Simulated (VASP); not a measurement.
Here is a VASP 6.6.1 calculation.

File INCAR:

```
  ALGO = Normal
  EDIFF = 1E-6
  ENCUT = 500
  GGA = PE
  ISIF = 2
  ISMEAR = -1
  LASPH = True
  LCHARG = False
  LMAXMIX = 4
  LREAL = False
  LWAVE = False
  NBANDS = 17
  NELM = 60
  PREC = Accurate
  SIGMA = 0.05
```

KPOINTS

```
k-points
0
Gamma
  9 9 7
```

The input POSCAR:

```
NbIr
1.0
    2.8503474350      0.0000000000      0.0000000000
    0.0000000000      2.8503474350      0.0000000000
    0.0000000000      0.0000000000      3.8610000000
Ir Nb
1 1
Direct
    0.0000000000      0.0000000000      0.0000000000
    0.5000000000      0.5000000000      0.5000000000
```

Contents of KPOINTS_OPT:

```
path GXMGZRAZ,XR,MA
20
line-mode
reciprocal
 0.0000000000  0.0000000000  0.0000000000  G
 0.0000000000  0.5000000000  0.0000000000  X

 0.0000000000  0.5000000000  0.0000000000  X
 0.5000000000  0.5000000000  0.0000000000  M

 0.5000000000  0.5000000000  0.0000000000  M
 0.0000000000  0.0000000000  0.0000000000  G

 0.0000000000  0.0000000000  0.0000000000  G
 0.0000000000  0.0000000000  0.5000000000  Z

 0.0000000000  0.0000000000  0.5000000000  Z
 0.0000000000  0.5000000000  0.5000000000  R

 0.0000000000  0.5000000000  0.5000000000  R
 0.5000000000  0.5000000000  0.5000000000  A

 0.5000000000  0.5000000000  0.5000000000  A
 0.0000000000  0.0000000000  0.5000000000  Z

 0.0000000000  0.5000000000  0.0000000000  X
 0.0000000000  0.5000000000  0.5000000000  R

 0.5000000000  0.5000000000  0.0000000000  M
 0.5000000000  0.5000000000  0.5000000000  A
```

Potentials or basis: VASP PAW PBE potentials, release 54 (Ir, Nb_pv).

Launch:

```console
$ cat potpaw_PBE.54/Ir/POTCAR potpaw_PBE.54/Nb_pv/POTCAR > POTCAR
$ mpirun -np 1 vasp_std > vasp.out
```

**Question.** What does it give for the band gap along the path?

**Answer.** None (metal or under the smearing width).

**Question.** Estimate the pressure.

**Answer.** 8.6 GPa.

Levels at the corners of the path, in eV from the Fermi level:
```tsv
point	band 8	band 9	band 10	band 11	band 12	band 13
Γ	-2.26	-0.95	-0.28	1.51	3.91	4.43
X	-1.82	-1.76	-1.55	-0.99	1.17	2.69
X	-1.82	-1.76	-1.55	-0.99	1.17	2.69
M	1.41	2.07	2.95	2.95	4.27	4.29
M	1.41	2.07	2.95	2.95	4.27	4.29
Γ	-2.26	-0.95	-0.28	1.51	3.91	4.43
Γ	-2.26	-0.95	-0.28	1.51	3.91	4.43
Z	-1.95	-1.31	-1.31	-0.03	0.98	1.79
Z	-1.95	-1.31	-1.31	-0.03	0.98	1.79
R	-2.36	-0.45	0.54	1.29	1.65	3.56
R	-2.36	-0.45	0.54	1.29	1.65	3.56
A	-2.14	-2.14	-1.26	1.42	2.53	5.94
A	-2.14	-2.14	-1.26	1.42	2.53	5.94
Z	-1.95	-1.31	-1.31	-0.03	0.98	1.79
X	-1.82	-1.76	-1.55	-0.99	1.17	2.69
R	-2.36	-0.45	0.54	1.29	1.65	3.56
M	1.41	2.07	2.95	2.95	4.27	4.29
A	-2.14	-2.14	-1.26	1.42	2.53	5.94
```

Caveat: spin-orbit coupling is left out, which moves the levels of the heavy elements.

Time and hardware: the PBE band structure behind this (2 atoms in its input) needed 24 s on one MPI rank of Intel Xeon 6975P-C (Granite Rapids). The host was shared, so the time is rough.
